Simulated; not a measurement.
TeRh: eigenvalues along the path

```
CELL_PARAMETERS angstrom
3.99000 0.00000 0.00000
-1.99500 3.45544 0.00000
0.00000 0.00000 5.66000
ATOMIC_POSITIONS crystal
Te 0.33333 0.66667 0.25000
Te 0.66667 0.33333 0.75000
Rh 0.00000 0.00000 0.00000
Rh 0.00000 0.00000 0.50000
```

Atoms are numbered in the order listed.

The cell comes from COD entry 9008916, which wasn't checked; take it as a given geometry.

No spin–orbit coupling, which matters for the heavy atoms here.

Theory: DFT, PBE, all-electron LAPW, scalar-relativistic.

Sampling and basis: a Γ-centred 10×10×6 k mesh, Fermi–Dirac smearing of 0.03 eV, basis error target 1 meV/atom, no spin polarisation.

Path points, in fractions of the reciprocal vectors: Γ (0.000, 0.000, 0.000), M (0.500, 0.000, 0.000), K (0.333, 0.333, 0.000), A (0.000, 0.000, 0.500), L (0.500, 0.000, 0.500), H (0.333, 0.333, 0.500). Levels in eV from the Fermi level; bands 37 to 60, counted from the lowest band of the run. The gap is zero.

```
# k(1/Å) point b37 b38 b39 b40 b41 b42 b43 b44 b45 b46 b47 b48 b49 b50 b51 b52 b53 b54 b55 b56 b57 b58 b59 b60
0.000 Γ -14.07 -11.46 -7.07 -5.49 -5.49 -4.20 -3.21 -3.21 -2.65 -2.65 -1.33 -1.33 -0.97 -0.97 0.44 0.90 2.58 3.10 3.10 4.69 5.53 5.53 8.94 9.00
0.114 - -14.03 -11.48 -7.01 -5.48 -5.47 -4.22 -3.31 -3.27 -2.76 -2.63 -1.35 -1.33 -1.12 -0.95 0.58 0.87 2.27 2.98 3.39 4.95 5.57 5.79 8.43 8.66
0.227 - -13.90 -11.52 -6.85 -5.44 -5.39 -4.30 -3.58 -3.40 -3.03 -2.57 -1.44 -1.39 -1.32 -0.93 0.77 0.95 1.77 2.77 3.73 5.60 5.84 6.42 7.42 8.01
0.341 - -13.71 -11.58 -6.58 -5.38 -5.30 -4.57 -3.85 -3.56 -3.36 -2.47 -1.70 -1.44 -1.32 -1.01 0.59 1.22 1.37 2.66 3.96 6.06 6.52 6.59 7.25 7.31
0.455 - -13.44 -11.66 -6.23 -5.39 -5.32 -4.91 -3.97 -3.68 -3.66 -2.35 -1.87 -1.49 -1.32 -1.21 0.29 0.67 1.71 2.72 4.09 5.92 6.27 6.66 6.88 8.18
0.568 - -13.13 -11.76 -5.95 -5.82 -5.28 -4.82 -4.02 -3.95 -3.69 -2.22 -1.98 -1.53 -1.52 -1.31 -0.15 0.22 1.91 2.89 4.16 5.70 5.78 6.09 7.71 9.14
0.682 - -12.80 -11.88 -6.52 -5.40 -5.27 -4.64 -4.12 -4.05 -3.63 -2.11 -2.09 -1.85 -1.57 -1.29 -0.67 -0.08 1.99 3.09 4.20 5.33 5.66 5.76 8.64 10.05
0.796 - -12.49 -12.02 -6.92 -5.28 -5.10 -4.47 -4.16 -4.11 -3.52 -2.19 -2.12 -2.04 -1.62 -1.28 -1.12 -0.24 2.00 3.25 4.21 5.03 5.38 5.91 9.33 10.33
0.909 M -12.26 -12.20 -7.06 -5.28 -4.99 -4.38 -4.15 -4.15 -3.46 -2.24 -2.23 -2.01 -1.65 -1.29 -1.28 -0.28 2.00 3.30 4.21 4.92 5.29 5.98 9.54 10.35
0.975 - -12.25 -12.19 -7.05 -5.33 -4.98 -4.31 -4.24 -4.16 -3.44 -2.23 -2.21 -1.97 -1.65 -1.29 -1.28 -0.25 1.95 3.00 4.54 4.97 5.00 6.32 9.52 10.37
1.040 - -12.25 -12.17 -7.02 -5.44 -4.94 -4.47 -4.21 -4.16 -3.42 -2.23 -2.14 -1.87 -1.64 -1.30 -1.29 -0.16 1.80 2.50 4.60 5.10 5.13 6.91 9.48 10.01
1.106 - -12.23 -12.15 -6.97 -5.56 -4.88 -4.78 -4.27 -3.95 -3.40 -2.22 -2.08 -1.71 -1.62 -1.31 -1.30 -0.03 1.55 2.00 4.27 5.33 5.77 7.53 9.40 9.51
1.172 - -12.21 -12.12 -6.91 -5.68 -5.11 -4.80 -4.34 -3.73 -3.38 -2.21 -2.05 -1.60 -1.51 -1.33 -1.31 0.11 1.21 1.54 4.04 5.65 6.42 8.17 9.03 9.27
1.237 - -12.19 -12.09 -6.85 -5.77 -5.41 -4.72 -4.40 -3.51 -3.36 -2.20 -2.05 -1.57 -1.39 -1.36 -1.20 0.25 0.82 1.15 3.88 6.04 7.05 8.61 8.77 9.09
1.303 - -12.16 -12.07 -6.79 -5.84 -5.66 -4.63 -4.46 -3.34 -3.33 -2.19 -2.07 -1.54 -1.40 -1.39 -0.94 0.36 0.41 0.83 3.79 6.48 7.61 8.24 8.87 9.33
1.368 - -12.13 -12.07 -6.75 -5.88 -5.83 -4.56 -4.50 -3.33 -3.20 -2.18 -2.10 -1.50 -1.42 -1.41 -0.65 0.01 0.45 0.62 3.74 6.89 7.98 7.99 8.68 9.81
1.434 K -12.09 -12.09 -6.74 -5.89 -5.89 -4.53 -4.53 -3.32 -3.15 -2.15 -2.15 -1.45 -1.45 -1.44 -0.34 -0.34 0.51 0.51 3.72 7.07 7.98 7.98 8.64 10.20
1.565 - -12.24 -12.01 -6.71 -5.81 -5.77 -4.62 -4.51 -3.35 -3.33 -2.23 -1.99 -1.53 -1.49 -1.35 -0.76 0.31 0.59 0.60 3.78 6.76 7.41 8.32 8.58 9.34
1.697 - -12.51 -11.91 -6.47 -5.61 -5.56 -4.96 -4.40 -3.70 -3.44 -2.23 -1.75 -1.74 -1.52 -1.34 -0.62 0.69 0.88 0.93 3.98 6.38 6.86 7.53 8.38 8.91
1.828 - -12.88 -11.81 -6.02 -5.45 -5.37 -5.35 -4.19 -4.06 -3.57 -2.16 -1.99 -1.52 -1.48 -1.34 -0.21 0.89 1.17 1.41 4.37 6.09 6.38 6.82 7.59 8.84
1.959 - -13.25 -11.71 -5.97 -5.52 -5.17 -5.17 -4.21 -3.90 -3.67 -2.21 -2.03 -1.49 -1.33 -1.21 0.21 1.24 1.35 1.62 5.02 5.59 5.88 6.81 7.19 8.27
2.090 - -13.59 -11.62 -6.43 -5.39 -5.22 -4.70 -4.01 -3.67 -3.53 -2.40 -1.84 -1.45 -1.33 -1.00 0.53 1.47 1.50 1.77 4.78 5.73 5.93 7.21 7.23 7.29
2.221 - -13.85 -11.54 -6.78 -5.43 -5.36 -4.34 -3.65 -3.50 -3.13 -2.54 -1.55 -1.40 -1.33 -0.92 0.75 1.06 1.77 2.39 4.07 5.62 6.02 6.79 7.07 7.82
2.353 - -14.02 -11.48 -7.00 -5.47 -5.46 -4.22 -3.34 -3.29 -2.79 -2.62 -1.35 -1.33 -1.17 -0.94 0.63 0.86 2.21 2.91 3.48 5.04 5.57 5.88 8.28 8.56
2.484 Γ -14.07 -11.46 -7.07 -5.49 -5.49 -4.20 -3.21 -3.21 -2.65 -2.65 -1.33 -1.33 -0.97 -0.97 0.44 0.90 2.58 3.10 3.10 4.69 5.53 5.53 8.94 9.00
2.553 - -14.05 -11.51 -7.00 -5.48 -5.48 -4.18 -3.20 -3.20 -2.72 -2.72 -1.43 -1.43 -0.80 -0.80 0.34 0.80 2.66 3.08 3.08 4.78 5.55 5.55 8.90 8.90
2.623 - -14.01 -11.65 -6.81 -5.43 -5.43 -4.14 -3.16 -3.16 -2.91 -2.91 -1.58 -1.58 -0.49 -0.49 0.08 0.56 2.87 3.01 3.01 5.03 5.62 5.62 8.65 8.65
2.692 - -13.93 -11.84 -6.51 -5.35 -5.35 -4.07 -3.16 -3.16 -3.10 -3.10 -1.72 -1.72 -0.28 -0.13 -0.13 0.23 2.91 2.91 3.16 5.37 5.73 5.73 8.32 8.32
2.761 - -13.81 -12.08 -6.13 -5.24 -5.24 -3.99 -3.44 -3.44 -3.02 -3.02 -1.87 -1.87 -0.67 -0.13 0.25 0.25 2.76 2.76 3.48 5.70 5.87 5.87 7.87 7.97
2.831 - -13.67 -12.34 -5.71 -5.10 -5.10 -3.95 -3.73 -3.73 -2.92 -2.92 -2.03 -2.03 -1.04 -0.50 0.64 0.64 2.56 2.56 3.83 5.89 6.04 6.04 7.47 7.62
2.900 - -13.50 -12.60 -5.27 -4.94 -4.94 -4.01 -4.01 -3.98 -2.80 -2.80 -2.19 -2.19 -1.30 -0.84 1.02 1.02 2.33 2.33 4.20 5.79 6.24 6.24 7.29 7.29
2.970 - -13.31 -12.85 -4.83 -4.74 -4.74 -4.28 -4.28 -4.14 -2.66 -2.66 -2.35 -2.35 -1.41 -1.14 1.39 1.39 2.05 2.05 4.61 5.45 6.46 6.46 6.99 6.99
3.039 A -13.09 -13.09 -4.52 -4.52 -4.52 -4.52 -4.44 -4.44 -2.51 -2.51 -2.51 -2.51 -1.34 -1.34 1.73 1.73 1.73 1.73 5.03 5.03 6.71 6.71 6.71 6.71
3.153 - -13.06 -13.06 -4.83 -4.83 -4.52 -4.52 -4.19 -4.19 -2.53 -2.53 -2.50 -2.50 -1.25 -1.25 1.52 1.52 1.68 1.68 5.22 5.22 6.33 6.33 6.82 6.82
3.266 - -12.97 -12.97 -5.21 -5.21 -4.52 -4.52 -3.98 -3.98 -2.57 -2.57 -2.48 -2.48 -1.02 -1.02 1.02 1.02 1.53 1.53 5.44 5.44 6.08 6.08 7.12 7.12
3.380 - -12.84 -12.84 -5.59 -5.59 -4.52 -4.52 -3.84 -3.84 -2.64 -2.64 -2.43 -2.43 -0.75 -0.75 0.51 0.51 1.31 1.31 5.07 5.07 6.62 6.62 7.58 7.58
3.494 - -12.67 -12.67 -5.94 -5.94 -4.53 -4.53 -3.78 -3.78 -2.71 -2.71 -2.35 -2.35 -0.75 -0.75 0.37 0.37 1.05 1.05 4.65 4.65 7.21 7.21 8.15 8.15
3.607 - -12.49 -12.49 -6.25 -6.25 -4.55 -4.55 -3.81 -3.81 -2.73 -2.73 -2.24 -2.24 -1.10 -1.10 0.68 0.68 0.78 0.78 4.28 4.28 7.42 7.42 8.75 8.75
3.721 - -12.33 -12.33 -6.48 -6.48 -4.57 -4.57 -3.89 -3.89 -2.69 -2.69 -2.12 -2.12 -1.46 -1.46 0.53 0.53 1.08 1.08 3.98 3.98 7.27 7.27 9.28 9.28
3.834 - -12.21 -12.21 -6.63 -6.63 -4.59 -4.59 -3.98 -3.98 -2.61 -2.61 -2.02 -2.02 -1.72 -1.72 0.35 0.35 1.40 1.40 3.77 3.77 7.07 7.07 9.63 9.63
3.948 L -12.17 -12.17 -6.68 -6.68 -4.59 -4.59 -4.02 -4.02 -2.57 -2.57 -1.98 -1.98 -1.83 -1.83 0.29 0.29 1.53 1.53 3.69 3.69 7.00 7.00 9.74 9.74
4.014 - -12.17 -12.17 -6.67 -6.67 -4.61 -4.61 -4.03 -4.03 -2.57 -2.57 -1.97 -1.97 -1.84 -1.84 0.18 0.18 1.66 1.66 3.73 3.73 7.01 7.01 9.55 9.55
4.079 - -12.16 -12.16 -6.63 -6.63 -4.68 -4.68 -4.06 -4.06 -2.55 -2.55 -1.95 -1.95 -1.85 -1.85 -0.06 -0.06 1.93 1.93 3.87 3.87 7.05 7.05 9.12 9.12
4.145 - -12.14 -12.14 -6.56 -6.56 -4.77 -4.77 -4.11 -4.11 -2.54 -2.54 -1.98 -1.98 -1.83 -1.83 -0.30 -0.30 2.23 2.23 4.11 4.11 7.10 7.10 8.66 8.66
4.211 - -12.12 -12.12 -6.47 -6.47 -4.90 -4.90 -4.17 -4.17 -2.52 -2.52 -2.04 -2.04 -1.75 -1.75 -0.53 -0.53 2.49 2.49 4.44 4.44 7.12 7.12 8.28 8.28
4.276 - -12.10 -12.10 -6.37 -6.37 -5.04 -5.04 -4.23 -4.23 -2.49 -2.49 -2.12 -2.12 -1.64 -1.64 -0.72 -0.72 2.69 2.69 4.82 4.82 7.01 7.01 8.13 8.13
4.342 - -12.08 -12.08 -6.26 -6.26 -5.18 -5.18 -4.29 -4.29 -2.46 -2.46 -2.20 -2.20 -1.52 -1.52 -0.88 -0.88 2.84 2.84 5.18 5.18 6.74 6.74 8.24 8.24
4.407 - -12.07 -12.07 -6.17 -6.17 -5.29 -5.29 -4.33 -4.33 -2.42 -2.42 -2.28 -2.28 -1.40 -1.40 -1.01 -1.01 2.94 2.94 5.47 5.47 6.49 6.49 8.50 8.50
4.473 H -12.06 -12.06 -6.14 -6.14 -5.33 -5.33 -4.35 -4.35 -2.36 -2.36 -2.35 -2.35 -1.34 -1.34 -1.08 -1.08 2.98 2.98 5.57 5.57 6.39 6.39 8.76 8.76
4.604 - -12.09 -12.09 -6.23 -6.23 -5.20 -5.20 -4.28 -4.28 -2.48 -2.48 -2.17 -2.17 -1.52 -1.52 -0.89 -0.89 2.81 2.81 5.46 5.46 6.50 6.50 8.55 8.55
4.735 - -12.19 -12.19 -6.32 -6.32 -5.00 -5.00 -4.08 -4.08 -2.58 -2.58 -1.94 -1.94 -1.72 -1.72 -0.64 -0.64 2.37 2.37 5.48 5.48 6.45 6.45 8.48 8.48
4.867 - -12.35 -12.35 -6.26 -6.26 -4.83 -4.83 -3.86 -3.86 -2.65 -2.65 -2.11 -2.11 -1.34 -1.34 -0.43 -0.43 1.84 1.84 5.52 5.52 6.43 6.43 7.97 7.97
4.998 - -12.56 -12.56 -6.06 -6.06 -4.69 -4.69 -3.75 -3.75 -2.67 -2.67 -2.31 -2.31 -0.76 -0.76 -0.31 -0.31 1.43 1.43 5.47 5.47 6.52 6.52 7.57 7.57
5.129 - -12.76 -12.76 -5.73 -5.73 -4.59 -4.59 -3.78 -3.78 -2.64 -2.64 -2.42 -2.42 -0.61 -0.61 0.10 0.10 1.34 1.34 5.48 5.48 6.30 6.30 7.42 7.42
5.260 - -12.94 -12.94 -5.33 -5.33 -4.53 -4.53 -3.92 -3.92 -2.58 -2.58 -2.48 -2.48 -0.93 -0.93 0.82 0.82 1.49 1.49 5.70 5.70 5.85 5.85 7.18 7.18
5.392 - -13.05 -13.05 -4.89 -4.89 -4.52 -4.52 -4.15 -4.15 -2.53 -2.53 -2.50 -2.50 -1.23 -1.23 1.45 1.45 1.66 1.66 5.28 5.28 6.25 6.25 6.85 6.85
5.523 A -13.09 -13.09 -4.52 -4.52 -4.52 -4.52 -4.44 -4.44 -2.51 -2.51 -2.51 -2.51 -1.34 -1.34 1.73 1.73 1.73 1.73 5.03 5.03 6.71 6.71 6.71 6.71
```

Run time: the run behind this (4 atoms in its input) needed 96 s of wall time on one thread (processor not recorded). The program was a development build.
